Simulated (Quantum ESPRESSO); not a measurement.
**Cu2Se (Berzelianite) under changes of volume**

One of the cells (16.598 Å³/atom); the others are scaled copies at fixed shape and fractional positions:

```
Se Cu
1.0
     0.00000    2.92000    2.92000
     2.92000    0.00000    2.92000
     2.92000    2.92000    0.00000
Se Cu
1 2
Direct
  0.00000 0.00000 0.00000
  0.50000 0.50000 0.50000
  0.75000 0.75000 0.75000
```

```yaml
Program: Quantum ESPRESSO 7.5
Functional: PBE
Potentials_or_basis: SSSP 1.3 efficiency PBE
Cutoff: 748 eV
Density_cutoff: 5987 eV
k_mesh: 8 × 8 × 8
Occupations: fermi-dirac, width 0.05 eV
Spin: no spin polarisation
```

| volume (Å³/atom) | energy over the lowest point (meV/atom) | pressure (GPa) |
| --- | --- | --- |
| 15.602 | 8.44 | 3.9 |
| 15.934 | 2.11 | 1.7 |
| 16.266 | 0.00 | -0.2 |
| 16.598 | 1.65 | -1.9 |
| 16.930 | 6.68 | -3.4 |
| 17.262 | 14.67 | -4.8 |
| 17.594 | ? | ? |

**Question.** What does the run at 17.594 Å³/atom give?

**Answer.** Energy over the lowest point 25.32 meV/atom; pressure -5.9 GPa.

Worked out: A Birch-Murnaghan fit of order 3 (a polynomial in V^(-2/3)) to the other rows has its minimum at 16.28 Å³/atom with B0 = V·E''(V) = 89 GPa and B' = 4.7. It gives 25.34 meV/atom at 17.594 Å³/atom, against the run's 25.32, and -dE/dV = -5.7 GPa, against -5.9.

Energies are extrapolated to zero smearing.

Caveats: the run has no spin polarisation.

Cost: 7 timed runs behind this (PBE single point; inputs of 3 atoms) needed 47 to 59 s of wall time each (median 53 s), on one thread of Intel Xeon Platinum 8375C (Ice Lake). Launch command: `OMP_NUM_THREADS=1 pw.x -in pw.in > pw.out`. The hosts were shared, so the times are rough.
